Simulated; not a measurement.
Theory: DFT PBE, scalar-relativistic, plane waves, PAW. All cells share a 420 eV cutoff and Γ-centred k meshes spaced at most about 0.3 Å⁻¹ (about 0.25 or finer for metals, 2π included). No spin polarisation.

These are static total energies at zero pressure.

Question: Order these relaxed structures of Ca2Bi by energy, lowest first, with the energy over the lowest of them.
A. Space group I4/mmm (No. 139), tetragonal, a = 4.863 Å, c = 17.031 Å. Ca on a site of symmetry mmm has 4 Bi at 3.36 Å, 4 Ca at 3.44 Å and 4 Ca at 3.83 Å; around Ca on a site of symmetry 4mm lie 1 Bi at 3.23 Å, 4 Bi at 3.50 Å and 4 Ca at 3.83 Å; Bi has 9 Ca at 3.23–3.50 Å.
B. Space group P4/nmm (No. 129), tetragonal, a = 4.847 Å, c = 8.594 Å. Ca on a site of symmetry -4m2 is surrounded by 4 Bi at 3.33 Å, 4 Ca at 3.43 Å and 4 Ca at 3.89 Å; Ca on a site of symmetry 4mm is surrounded by 1 Bi at 3.27 Å, 4 Bi at 3.51 Å, 4 Ca at 3.89 Å and 4 Ca at 4.24 Å; around Bi lie 9 Ca at 3.27–3.51 Å.

Answer: A (0 meV/atom), B (96 meV/atom). Forms: A I4/mmm; B Cu2Sb type, P4/nmm. Counting all near atoms (those within 1.25 times the shortest distance at each site; a plus sign parts nearer from farther groups; a slash parts the counts of unlike sites): A has Ca 9/8+4, Bi 9; B has Ca 5+4/8+4, Bi 9. Origin: A, reached from a cell as deposited in COD, among other starts; B, invented.

Spin–orbit coupling, which can matter for Bi, is left out. Cells relaxed within their symmetry can be saddle points. Some types were kept out of the candidates beforehand, so the set may lack a known form.
